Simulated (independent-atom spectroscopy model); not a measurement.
**SrH₄O₃: microprobe k-ratios**

Material: SrH₄O₃, density 3.122 g/cm³ (from a DFT-relaxed cell). Simulated microprobe data: single-scattering Monte Carlo (8000 tracks, Dirac elastic cross sections, Joy-Luo stopping), k-ratios against notional pure-element standards, absorption on the way out, no fluorescence or Coster-Kronig feeding. H to Be give no line. Absorption of lines under 1 keV comes from tables that are poor there, so their k-ratios are uncertain by tens of per cent; lines near an edge of the matrix are ill-defined too.

Beam 5 keV at normal incidence, take-off angle 40°.

```
 line  mass share (%)  k-ratio  k / mass fraction  escaping fraction  mean depth (nm)
Sr Lα            62.7    0.490               0.78               0.97               71
 O Kα            34.4    0.306               0.89               0.70               88
```

Run: 0.24 s of CPU time on 1 thread of Intel(R) Xeon(R) Processor @ 2.60GHz (shared host), peak memory 0.87 GiB. The time includes the standards where they had not yet been cached.
